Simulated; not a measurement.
Input and command of a calculation (plane waves; scalar-relativistic PAW potentials unless the input names others):

```yaml
crystal:
  lattice:
    - [3.5827451593, 0.0, 0.0]
    - [0.0, 3.5827451593, 0.0]
    - [0.0, 0.0, 5.301268974]
  atoms:
    - { symbol: Fe, position: [0.0, 0.0, 0.0] }
    - { symbol: Fe, position: [0.5, 0.5, 0.0] }
    - { symbol: S, position: [0.0, 0.5, 0.2291968553] }
    - { symbol: S, position: [0.5, 0.0, 0.7708031447] }
basis:
  ecutwfc: 420
kpoints:
  mp_grid: { grid: [12, 12, 10] }
hamiltonian:
  xc: pbe
  dispersion: d3bj
scf:
  occupations: { method: gaussian, width: 0.1 }
  lower_state_search: light
  mixing: { algorithm: broyden, beta: 0.1, ndim: 8 }
  n_extra_bands: 4
output:
  forces: true
  eigenvalues: true
  stress: true
```

```bash
dft run input.yaml --threads 1 --pin off --max-ram 2560MiB --backend cpu --events-out ev --progress --plain --runs-dir out
```

Abridged log:
```
scf.n_extra_bands = 4 over 22 filled bands (N_el = 44.0): the run solves 26 bands
Pseudopotentials: kind: paw
Pseudopotential: Fe, paw, valence charge 16, recommended cutoff 420 eV (normal)
Pseudopotential: S, paw, valence charge 6, recommended cutoff 420 eV (normal)
Functional definition: PBE
Crystal: 4 atoms, lattice volume = 68.047 Å³
Basis set: ecut = 420 eV, 1309 PW (Γ), exchange–correlation on 48×48×72 points (8 copies of the dense FFT grid, shifted against one another)
Bands: 26, of which v1, the nominal top of the filled ones, is band 22 counted from 1 (21 counted from 0)
Symmetry: 16 space group operations
Space group: P4/nmm (ITA 129), of the structure as read, at distance tolerance 4.1e-5 Å
k-points: 168 of 1440
Initial density: superposition of atomic densities (neutral atoms: chi_scale 0, normalization atom), corrected by the library's trained network
Initial wavefunctions: pseudopotential atomic-orbital guess
Functional: x = pbe(κ = 0.804, μ = 0.21951497), c = pbe(β = 0.06672455)
SCF iter   1: F=—  HF=-10768.326078 eV  |F-HF|=—  |Δ(HF+E_count)|=         —  Δρ=5.30e-3  dr2=1.32e-2  ethr=1.77e-3  ⟨swp⟩=5.2  Hψ=18107  notcnv=0
SCF iter   2: F=—  HF=-10768.324589 eV  |F-HF|=—  |Δ(HF+E_count)|=   1.49e-3  Δρ=4.40e-3  dr2=8.18e-3  ethr=3.01e-5  ⟨swp⟩=1.4  Hψ=5864  notcnv=0  κ⁻¹=1.0e0(r=1)
SCF iter   3: F=—  HF=-10768.321671 eV  |F-HF|=—  |Δ(HF+E_count)|=   2.92e-3  Δρ=1.85e-3  dr2=4.63e-4  ethr=1.86e-5  ⟨swp⟩=2.0  Hψ=6048  notcnv=0  κ⁻¹=8.7e-3(r=2)
SCF iter   4: F=—  HF=-10768.321737 eV  |F-HF|=—  |Δ(HF+E_count)|=   6.64e-5  Δρ=1.48e-3  dr2=2.88e-4  ethr=1.05e-6  ⟨swp⟩=1.2  Hψ=4738  notcnv=0  κ⁻¹=4.7e-4(r=3)
SCF iter   5: F=—  HF=-10768.322179 eV  |F-HF|=—  |Δ(HF+E_count)|=   4.42e-4  Δρ=1.65e-4  dr2=1.53e-5  ethr=6.54e-7  ⟨swp⟩=2.0  Hψ=6308  notcnv=0  κ⁻¹=4.0e-5(r=4)
SCF iter   6: F=—  HF=-10768.322182 eV  |F-HF|=—  |Δ(HF+E_count)|=   3.14e-6  Δρ=7.17e-5  dr2=1.77e-6  ethr=3.48e-8  ⟨swp⟩=2.0  Hψ=6202  notcnv=0  κ⁻¹=6.0e-6(r=5)
SCF iter   7: F=—  HF=-10768.322183 eV  |F-HF|=—  |Δ(HF+E_count)|=   1.44e-6  Δρ=5.83e-5  dr2=1.22e-6  ethr=4.02e-9  ⟨swp⟩=2.0  Hψ=6738  notcnv=0  κ⁻¹=3.7e-7(r=6)
SCF iter   8: F=—  HF=-10768.322183 eV  |F-HF|=—  |Δ(HF+E_count)|=   3.05e-7  Δρ=2.94e-5  dr2=2.51e-7  ethr=2.77e-9  ⟨swp⟩=2.0  Hψ=6241  notcnv=0  κ⁻¹=1.6e-7(r=7)
SCF iter   9: F=-10768.322183 eV  HF=-10768.322183 eV  |F-HF|=5.94e-8  |Δ(HF+E_count)|=   1.74e-7  Δρ=1.43e-5  dr2=8.22e-8  ethr=2.27e-10  ⟨swp⟩=6.0  Hψ=19414  notcnv=0
SCF 1 converged in 9 iterations: F = -10768.322183 eV  dr2 = 8.22e-8
SCF converged after 9 iterations
Stability not checked: this state was not tested for a lower state beside it, because the mixer in use, unlike msr1, does not test its closes by its own steps (another_mixer; see scf.mixing.algorithm and scf.lower_state_search)
Free energy (F): -10768.322183 eV
Harris-Foulkes:  -10768.322183 eV  (|F-HF|=5.94e-8)
Internal energy: -10768.313545 eV  (E = F + TS)
E sigma→0 (E₀):  -10768.317864 eV
Entropy (-TS):   -0.008638 eV (-2.160 meV/atom)
Fermi energy:    9.535303 eV
  E_disp       = -1.164382  (pairwise vdW)
--- Forces (eV/Å), atoms counted from 1 ---
  atom   1  Fe     0.00000000     0.00000000     0.00000000
  atom   2  Fe     0.00000000     0.00000000     0.00000000
  atom   3  S      0.00000000     0.00000000     0.00010636
  atom   4  S      0.00000000     0.00000000    -0.00010636
--- Stress (GPa, compression-positive) ---
       -2.103833       0.000000       0.000000
        0.000000      -2.103833       0.000000
        0.000000       0.000000      -2.067103
  P = ⅓ Tr σ = -2.0916 GPa (-20.916 kbar)
```

Apart from outputs and the relaxation, which only the reference makes, the input differs from a reference run on usual settings in scf.lower_state_search: not typed → "light"; scf.mixing.algorithm: not typed → "broyden"; scf.mixing.beta: not typed → 0.1; scf.mixing.ndim: not typed → 8; scf.n_extra_bands: not typed → 4. The reference, at the same geometry, ended its own course with pressure -2.09 GPa, largest force 0.000 eV/Å, no gap on the mesh. This run converged in 9 SCF iterations with an energy at zero smearing within 0.01 meV/atom of the reference's, pressure -2.09 GPa, largest force 0.000 eV/Å, no gap on the mesh.

It took 8.5 s on 1 thread of Intel(R) Xeon(R) Platinum 8559C (Emerald Rapids), with other jobs on the host, peak memory 0.52 GiB.